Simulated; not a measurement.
# PbSe: the effect of functional

The system is PbSe, a slab with vacuum.

```
CELL_PARAMETERS angstrom
4.44413 0.00000 0.00000
-0.01038 4.44412 0.00000
-2.21687 -2.22206 12.08028
ATOMIC_POSITIONS crystal
Pb 0.80684 0.80730 0.61844
Pb 0.18545 0.19981 0.38238
Se 0.28733 0.32315 0.62319
Se 0.68427 0.69990 0.37796
```

The cell isn't the ideal one: volume scaled by 1.02.

Alike in all runs:

```yaml
Program: an electronic-structure code
Task: single point
Potentials_or_basis: all-electron LAPW, scalar-relativistic
Cutoff: 198 eV (chosen from the basis error)
Basis_error_allowed: 0.002 eV/atom
k_mesh: 6 × 6 × 3
Occupations: fermi-dirac, width 0.05 eV
Spin: no spin polarisation
```

**Question.** One run gave: gap on the mesh 1.87 eV; largest force 0.46 eV/Å. Which functional did it use?
A. PBEsol
B. r2SCAN
C. LDA

**Answer.** B.

```csv
functional,gap on the mesh (eV),largest force (eV/Å)
LDA,1.46,0.66
PBEsol,1.51,0.55
r2SCAN,1.87,0.46
```

Caveats: spin-orbit coupling is left out, which as a rule narrows the gap of such compounds by several tenths of an eV.

A k mesh can miss the band edges.

Wall times with 4 atoms in the input: LDA single point, 2.8 min; PBEsol single point, 2.8 min; r2SCAN single point, 3.1 min. They ran on 2 threads of Arm Neoverse V1. Each time covers all that its run computed. The hosts were shared with other jobs. The program was a development build.
